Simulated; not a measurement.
**BP: stiffness from a series of strains**

```yaml
crystal:
  lattice:
    - [0.00000, 2.26900, 2.26900]
    - [2.26900, 0.00000, 2.26900]
    - [2.26900, 2.26900, 0.00000]
  atoms:
    - { symbol: B, position: [0.00000, 0.00000, 0.00000] }
    - { symbol: P, position: [0.75000, 0.75000, 0.75000] }
```

Atom numbers follow the list: B1, P2.

The cell comes from COD entry 9008835, which wasn't checked; take it as a given geometry.

Level of theory: DFT, LDA, all-electron LAPW, scalar-relativistic.

Settings: a Γ-centred 15×15×15 k mesh, Fermi–Dirac smearing of 0.05 eV, basis error target 1 meV/atom, no spin polarisation.

The strain is applied along the Cartesian axes of the cell as listed (γ is the engineering shear, twice εxy = εyz = εzx). Fractional coordinates are held (clamped ions).

σ is the change of stress from the unstrained cell, whose pressure is -5.24 GPa (positive in compression); in σ tension is positive, so slopes are stress–strain coefficients at that pressure.

Only quantities that a quadratic follows smoothly over the whole series are listed; rougher ones are left out.

```csv
γ,σxy (GPa)
-0.0300,-6.35
-0.0200,-4.15
0.0000,0.00
0.0100,1.97
0.0200,3.88
0.0300,5.73
```

Task: Fit the series and read off the stiffness at zero strain.

Result: Least-squares fits y = p0 + p1 x + p2 x² to the rows give σxy (GPa): p1 = 201, p2 = -340. So C44 (clamped ions) = 201 GPa.

Task: One run, at γ = -0.0100, is withheld. Predict its row.

Result: The fits give -2.05; the run gave -2.04.

Run times: 7 timed runs behind this (inputs of 2 atoms) took 19 to 42 s of wall time each (median 41 s), on one thread of Arm Neoverse V1 or Arm Neoverse V2. Launch command: `dft run input.yaml --threads 1 --pin off --max-ram 3072MiB --backend cpu --events-out ev --progress --plain --runs-dir out`. The hosts were shared with other jobs. The program was a development build.
